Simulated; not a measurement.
A plane-wave DFT run (scalar-relativistic PAW potentials unless the input names others): input and command.

```yaml
crystal:
  lattice:
    - [3.6210004935, -3.6210004935, 0.0]
    - [3.6210004935, 3.6210004935, 0.0]
    - [0.0, 0.0, 5.2824378621]
  atoms:
    - { symbol: Zr, position: [0.5, 0.5, 0.0] }
    - { symbol: Zr, position: [0.0, 0.0, 0.0] }
    - { symbol: Zr, position: [0.0, 0.5, 0.5] }
    - { symbol: Zr, position: [0.5, 0.0, 0.5] }
    - { symbol: O, position: [0.25, 0.75, 0.3071893864] }
    - { symbol: O, position: [0.75, 0.25, 0.3071893864] }
    - { symbol: O, position: [0.75, 0.25, 0.8071893864] }
    - { symbol: O, position: [0.25, 0.75, 0.8071893864] }
    - { symbol: O, position: [0.75, 0.75, 0.6928106136] }
    - { symbol: O, position: [0.25, 0.25, 0.6928106136] }
    - { symbol: O, position: [0.25, 0.25, 0.1928106136] }
    - { symbol: O, position: [0.75, 0.75, 0.1928106136] }
basis:
  ecutwfc: 420
kpoints:
  mp_grid: { grid: [6, 6, 6] }
hamiltonian:
  xc: pbe
scf:
  occupations: { method: fermi_dirac, width: 0.3 }
  n_extra_bands: 0
  max_iter: 100
output:
  forces: true
  eigenvalues: true
  stress: true
```

```bash
dft run input.yaml --threads 2 --pin off --max-ram 5120MiB --backend cpu --events-out ev --progress --plain --runs-dir out
```

Will this input run?

The program refuses it, because of too few bands (scf.n_extra_bands: not typed → 0). Also changed, but not at fault: scf.occupations: {"method": "gaussian", "width": 0.02} → {"method": "fermi_dirac", "width": 0.3}. With the sound run's settings it is accepted.

Abridged log:
```
Error: inconsistent input (scf.n_extra_bands, scf.occupations.method): n_bands = 48 leaves no empty band above the 48 bands per channel that the deck's 96 electrons occupy, and the occupations search for the Fermi level (a smearing at a finite width, or tetrahedra): a level found among occupied bands alone can fill a metal as an insulator; raise scf.n_extra_bands until at least 49 bands are solved (omitted, it auto-derives to 65) (see scf.n_extra_bands in the input reference)
```